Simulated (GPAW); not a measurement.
Crystal: GaP.

```
Ga P
1.0
     3.84172    0.00000    0.00000
    -1.92086    3.32703    0.00000
     0.00000    0.00000    6.33293
Ga P
2 2
Cartesian
  0.0000 2.2180 0.0003
  1.9209 1.1090 3.1668
  0.0000 2.2180 2.3682
  1.9209 1.1090 5.5346
```

Measurements of this composition are mostly on another form, of space group No. 216.

```yaml
Program: GPAW 26.7.0
Task: relaxation of cell and atoms
Functional: PBE
Potentials_or_basis: GPAW PAW data sets (gpaw-data 1.2.1)
Cutoff: 600 eV
Basis: pw
k_mesh: 6 × 6 × 3
Occupations: fermi-dirac, width 0.05 eV
Spin: no spin polarisation
```

At the start: pressure 4.6 GPa; volume 20.24 Å³/atom.

How do energy, volume and symmetry change on relaxing?

Over 6 steps the energy falls by 14.6 meV/atom and the volume is 21.33 Å³/atom (+5.4 %); space group P6_3mc (No. 186, to 0.05 Å).

Step by step:
| step | energy change (eV) | largest force (eV/Å) | pressure (GPa) | volume (Å³) |
| --- | --- | --- | --- | --- |
| 1 | 0.0000 | 0.0147 | 4.56 | 80.94 |
| 2 | -0.0096 | 0.0094 | 4.14 | 81.29 |
| 3 | -0.0254 | 0.0005 | 3.34 | 81.97 |
| 4 | -0.0420 | 0.0089 | 2.29 | 82.91 |
| 5 | -0.0542 | 0.0154 | 1.10 | 84.06 |
| 6 | -0.0582 | 0.0148 | -0.10 | 85.31 |

Final structure:
```xyz
4
Lattice="3.9101 0.0000 0.0000 -1.9551 3.3863 0.0000 0.0000 0.0000 6.4428" Properties=species:S:1:pos:R:3 pbc="T T T"
Ga    0.0000    2.2575    0.0007
Ga    1.9551    1.1288    3.2221
P     0.0000    2.2575    2.4089
P     1.9551    1.1288    5.6303
```

Caveat: the data sets keep Ga 3d, Li 1s and Be 1s frozen, and some such compounds lay over 1.5 % in volume off other programs; the real-space grid changes only in steps as the cell moves; an odd mesh through Γ misses points on the zone boundary, where band edges often lie.

Timing: the PBE cell relaxation behind this (4 atoms in its input) needed 1.7 min of wall time on one thread of Intel Xeon Platinum 8259CL (Skylake/Cascade Lake). The host was shared with other jobs, which can slow a run.
